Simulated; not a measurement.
TiGa3: rattling a relaxed structure

It was relaxed at this level from a cell as deposited in COD.

These are results of DFT PBE, scalar-relativistic, plane waves, PAW, not measurements. Plane waves to 420 eV, a k mesh through Γ of 18×18×18 on the computed 4-atom cell and Gaussian smearing (0.10 eV); no spin polarisation.

The cell below (4 atoms, space group I4/mmm (No. 139)) is relaxed within its symmetry.

```
CELL_PARAMETERS angstrom
-1.90075 1.90075 4.41031
1.90075 -1.90075 4.41031
1.90075 1.90075 -4.41031
ATOMIC_POSITIONS crystal
Ti 0.00000 0.00000 0.00000
Ga 0.50000 0.50000 0.00000
Ga 0.75000 0.25000 0.50000
Ga 0.25000 0.75000 0.50000
```

For the test a repeat of it with 8 atoms (edges 3.80, 5.16, 7.46 Å) was strained at random (σ = 1.5 % a component), the atoms were moved at random (σ = 0.05 Å), and all was relaxed again on a coarse 6×6×6 mesh (in the run’s order of axes) with 0.20 eV smearing, with no symmetry imposed.

Q: What happens?

A: It returns, within 1 meV/atom of the unmoved cell on that mesh and with the same symmetry when read at 0.1 Å. No instability shows in this cell; modes of other wave vectors, which need another repeat, aren't tested.

Wall times, where recorded: PBE single point (8 atoms), 15 s; PBE cell relaxation (2 runs, 4 to 8 atoms), 2.1 to 4 min each. They ran on one thread of Intel Xeon 6975P-C (Granite Rapids). The times give a sense of scale, and aren't a controlled comparison. The hosts were shared, so the times are rough. The program was a development build.
